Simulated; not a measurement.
# CaCd: pressure against volume scale

All results are calculated. Periodic Kohn-Sham DFT of a crystal at fixed atoms, scaled to volume_scale times the given cell; pressure positive in compression, energy less spherical unpolarised free atoms, largest_vzz the field gradient of largest size among the nuclei.

The cell before it is scaled or strained (space group Pm-3m, No. 221):
```
cell vectors (Å)
   3.8093     0.0000     0.0000
   0.0000     3.8093     0.0000
   0.0000     0.0000     3.8093
atoms (fractions of the cell vectors)
Ca  0.00000  0.00000  0.00000
Cd  0.50000  0.50000  0.50000
```

Settings of every row: method frozen-core PAW; functional PBEsol; relativity scalar; k mesh 10x10x10; filling fermi-dirac; smearing width 0.05 eV; wave cutoff 420 eV; paw set soft_2.

Atom start moment: 0 on all atoms.

Limits: PAW files made with PBE; the cell comes from a prototype or a list of computed structures and needn't be the stable phase.

| row | volume scale | V (Å³/atom) | pressure (GPa) |
| --- | --- | --- | --- |
| 1 | 0.96 | 26.532 | 0.374 |
| 2 | 0.98 | 27.085 | -0.37 |
| 3 | 1 | 27.637 | ? |
| 4 | 1.02 | 28.191 | -1.621 |
| 5 | 1.04 | 28.743 | -2.145 |

Question: what pressure should row 3 give?

Worked fit of pressure. Take u = (V_r/V)^(2/3) − 1 with V_r = 27.638 Å³ an atom, which is twice the finite (Eulerian) strain; such expansions in the strain, on which the Birch-Murnaghan equation of state is built, carry the rest volume and the bulk modulus. The shown rows have u = 0.0276, 0.01357, -0.01312, -0.0258. Least squares give pressure = −1.0322 + 46.888 × u + 146.4 × u² GPa; a straight line predicts inner rows, each left out in turn, worse (root mean square 0.06 against 0.0028 GPa). The rows lie off it by 0.001, -0.001, 0.001, -0.001. The pressure vanishes at u = 0.0207, or V = 26.8 Å³ an atom, and there the bulk modulus at fixed shape and fractions is B = −V dP/dV = (2/3)(1 + u) dP/du = 36 GPa. The withheld row has u = 2e-05, so the fit gives −1.0322 + 46.888 × (2e-05) + 146.4 × (2e-05)² = -1.031 GPa.

The calculation gave -1.033 GPa. The fit lies 0.002 GPa (0.079 % of the column's range) above it; its largest miss of a shown row is 0.001 GPa.

Timing: 5 timed runs behind this (inputs of 2 atoms) took 3.9 to 10 s of wall time each (median 3.9 s), on one thread (processor not recorded). The program was a development build.
